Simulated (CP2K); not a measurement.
**TePd under changes of volume**

One of the cells (21.171 Å³/atom); the others are scaled copies at fixed shape and fractional positions:

```
Te Pd
1.0
     4.15210    0.00000    0.00000
    -2.07605    3.59582    0.00000
     0.00000    0.00000    5.67190
Te Pd
2 2
Direct
  0.66667 0.33333 0.75000
  0.33333 0.66667 0.25000
  0.00000 0.00000 0.50000
  0.00000 0.00000 0.00000
```

```yaml
Program: CP2K 2026.2
Functional: PBEsol
Potentials_or_basis: POTENTIAL_UZH Te GTH-PBE-q6, Pd GTH-PBE-q18; TZVP-MOLOPT-PBE-GTH basis
Density_cutoff: 6803 eV
k_mesh: 7 × 7 × 5
Occupations: fermi-dirac, width 0.05 eV
Spin: no spin polarisation
```

```tsv
volume (Å³/atom)	energy over the lowest point (meV/atom)	pressure (GPa)
19.900	?	?
20.324	37.27	9.0
20.747	17.53	6.0
21.171	5.38	3.3
21.594	0.00	0.9
22.018	0.61	-1.3
22.441	6.55	-3.2
```

Problem. What does the run at 19.900 Å³/atom give?

Solution. Energy over the lowest point 65.57 meV/atom; pressure 12.5 GPa.

Worked out: A Birch-Murnaghan fit of order 3 (a polynomial in V^(-2/3)) to the other rows has its minimum at 21.76 Å³/atom with B0 = V·E''(V) = 111 GPa and B' = 5.1 at fixed shape and positions, which overstates the stiffness. It gives 65.64 meV/atom at 19.900 Å³/atom, against the run's 65.57, and -dE/dV = 12.5 GPa, against 12.5.

Energies are extrapolated to zero smearing.

Caveats: with these potentials and basis sets, volumes of gold and of layered tellurides can stand 1.5 % and more from those of plane-wave programs; the potentials were made for another functional, which shifts forces and pressure; the basis of atomic orbitals isn't converged, which shifts pressures, moduli and gaps.

Timing: 7 timed runs behind this (PBEsol single point; inputs of 4 atoms) needed 15 to 24 s of wall time each (median 17 s), on 4 MPI ranks of Arm Neoverse V1. Launch command: `OMP_NUM_THREADS=1 mpirun -n 4 cp2k.psmp -i tepd_eos.inp -o tepd_eos.out`. The hosts were shared with other jobs.
